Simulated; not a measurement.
input.yaml for Mn2GaNi

```yaml
crystal:
  lattice:
    - [-1.960222885, 1.960222885, 3.50822059]
    - [1.960222885, -1.960222885, 3.50822059]
    - [1.960222885, 1.960222885, -3.50822059]
  atoms:
    - { symbol: Mn, position: [0.5, 0.5, 0.0], spin: 3.59 }
    - { symbol: Mn, position: [0.25, 0.75, 0.5], spin: 3.36 }
    - { symbol: Ga, position: [0.0, 0.0, 0.0] }
    - { symbol: Ni, position: [0.75, 0.25, 0.5], spin: 0.55 }
total_charge: -2
basis:
  ecutwfc: 420
kpoints:
  mp_grid: { grid: [2, 2, 2], shift: [0.25, 0.25, 0.25] }
hamiltonian:
  xc: pbe
scf:
  occupations: { method: gaussian, width: 0.1 }
  lower_state_search: "off"
output:
  forces: true
  stress: true
  eigenvalues: true
  populations: true
magnetization:
  spin_polarized: true
```

Command:

```bash
dft run input.yaml --threads 1 --pin off --max-ram 1331MiB --backend cpu --events-out ev --progress --plain --runs-dir out
```

Output, shortened (HF is the Harris–Foulkes energy, dr2 the density residual in eV):

```text
Pseudopotential: Mn, paw, valence charge 15, recommended cutoff 420 eV (normal)
Pseudopotential: Ga, paw, valence charge 13, recommended cutoff 420 eV (normal)
Pseudopotential: Ni, paw, valence charge 18, recommended cutoff 420 eV (normal)
Crystal: 4 atoms, lattice volume = 53.921 Å³
Basis set: ecut = 420 eV, 1071 PW (Γ), exchange–correlation on 60×60×60 points (8 copies of the dense FFT grid, shifted against one another)
Bands: 43, of which v1, the nominal top of the filled ones, is band 32 counted from 1 (31 counted from 0)
Symmetry: 8 space group operations
Space group: I-4m2 (ITA 119), of the structure as read, at distance tolerance 3.8e-5 Å
k-points: 2 of 8
Initial density: superposition of atomic densities
Starting moments: Σ|m| = 7.5 μB on 3 of 4 sites
SCF iter   1: HF=-17402.932538 eV  Δρ=3.40e-1 (↑3.03e-1 ↓3.40e-1) dr2=1.63e2  dr2_m=3.06e0  M=5.793 μB ∫|m|=5.821 μB
SCF iter   2: HF=-17436.992649 eV  Δρ=3.85e-1 (↑3.85e-1 ↓3.32e-1) dr2=2.20e2  dr2_m=8.01e0  M=3.269 μB ∫|m|=3.377 μB
spin=Collinear: Kerker preconditioning applied to the charge; magnetization (m = ρ↑ − ρ↓) channel mixes plain (no charge-response kernel on spin).
SCF iter   3: HF=-17395.614559 eV  Δρ=1.69e-1 (↑1.61e-1 ↓1.69e-1) dr2=4.87e1  dr2_m=1.27e0  M=4.007 μB ∫|m|=4.327 μB
SCF iter   4: HF=-17390.328737 eV  Δρ=9.50e-2 (↑9.50e-2 ↓8.29e-2) dr2=1.76e1  dr2_m=5.13e-1  M=4.001 μB ∫|m|=4.273 μB
   ...
iteration 39: the SCF's residuals had fallen too slowly under its mixing. It goes on by minimising its free energy, and can end on another state than longer mixing would; under `scf.algorithm: density_mixing` no SCF does so, but by `scf.convergence.dm_fallback`
SCF iter  44: HF=-17389.710601 eV  Δρ=7.56e-6 (↑6.70e-6 ↓7.56e-6) dr2=7.06e-8  dr2_m=9.86e-9  M=3.001 μB ∫|m|=3.413 μB
SCF iter  45: F=-17389.710601 eV  HF=-17389.710601 eV  Δρ=3.00e-6 (↑2.45e-6 ↓3.00e-6) dr2=1.38e-8  dr2_m=6.36e-11  M=3.001 μB ∫|m|=3.413 μB
SCF iter  46: F=-17389.710601 eV  HF=-17389.710601 eV  Δρ=3.00e-6 (↑2.45e-6 ↓3.00e-6) dr2=1.38e-8  dr2_m=6.35e-11  M=3.001 μB ∫|m|=3.413 μB
SCF 1 converged in 46 iterations: F = -17389.710601 eV  dr2 = 1.38e-8
SCF converged after 46 iterations
Magnetization: 3.0009 μB (33.0005 up, 29.9995 down)
Absolute magnetization: 3.4800 μB (∫|ρ↑−ρ↓|, with the PAW one-centre terms)
Per-site moments (μB) at R_I (Å): [(2.6687, 1.0850), (0.1617, 1.0850), (-0.0102, 1.0850), (0.1704, 1.0850)]
Free energy (F): -17389.710601 eV
E sigma→0 (E₀):  -17389.692825 eV
Entropy (-TS):   -0.035552 eV (-8.888 meV/atom)
Fermi energy:    15.814772 eV
--- Forces (eV/Å), atoms counted from 1 ---
  atom   1  Mn    -0.00000000     0.00000000     0.00000000
  atom   2  Mn    -0.00000000    -0.00000000     0.00000000
  atom   3  Ga     0.00000000     0.00000000     0.00000000
  atom   4  Ni     0.00000000     0.00000000     0.00000000
--- Stress (GPa, compression-positive) ---
      -45.684854       0.000000      -0.000000
        0.000000     -45.684854       0.000000
       -0.000000       0.000000     -40.330294
  P = ⅓ Tr σ = -43.9000 GPa (-439.000 kbar)
```

Settings here are deliberately varied, not converged. The charged cell sits in a uniform compensating background.

Of two timed runs behind this (PBE single point; inputs of 4 atoms), the shorter took 27 s of wall time and the longer 40 s, on one thread (processor not recorded). The program was a development build.
